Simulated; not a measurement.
Ti$_{2}$O: how the plane-wave cutoff moves the results

Theory: DFT PBE, scalar-relativistic, plane waves, PAW.

```
Ti O
1.0
     4.73185   -0.04862    0.03234
    -0.03072    2.94574   -0.01481
    -0.23271   -0.03836    8.21232
Ti O
6 3
Direct
  0.73075 0.53152 0.08228
  0.24984 0.50168 0.56980
  0.25914 0.47739 0.90607
  0.73190 0.52266 0.41674
  0.73503 0.00209 0.74553
  0.25661 0.00132 0.22678
  0.70859 0.03465 0.25284
  0.28867 0.01220 0.75269
  0.02621 0.03986 0.99836
```

```
Γ-centred k-mesh               : 6×10×4
occupation rule                : Gaussian smearing, 0.1 eV
spin treatment                 : unpolarised
valence charge of the PAW sets : Ti 12, O 6
```

The atoms stay fixed while the plane-wave cutoff is varied. ΔE is the energy extrapolated to zero smearing, less that of the reference run (600 eV). The cell was strained and its atoms displaced at random, so that forces don't vanish. Pressure is positive in compression and holds a correction for the finite cutoff (Pulay stress).

Times are rough; the reference took 120 s on 2 threads of AMD EPYC (Zen 3), on a shared host, peak memory 1.1 GiB.

| cutoff (eV) | ΔE (meV/atom) | P (GPa) | largest change of a force component (eV/Å) | plane waves at Γ | wall time (s) |
| --- | --- | --- | --- | --- | --- |
| 200 | 5510 | 3.50 | 2.588 | 745 | 35 |
| 250 | 1283 | -1.14 | 0.528 | 1025 | 35 |
| 300 | 244 | 2.94 | 0.231 | 1345 | 47 |
| 350 | 37.3 | 2.80 | 0.022 | 1721 | 56 |
| 420 | 3.05 | 2.80 | 0.001 | 2227 | 65 |
| 600 | 0.00 | 2.79 | 0.000 | 3811 | 120 |

7 further runs of this set didn't finish or converge.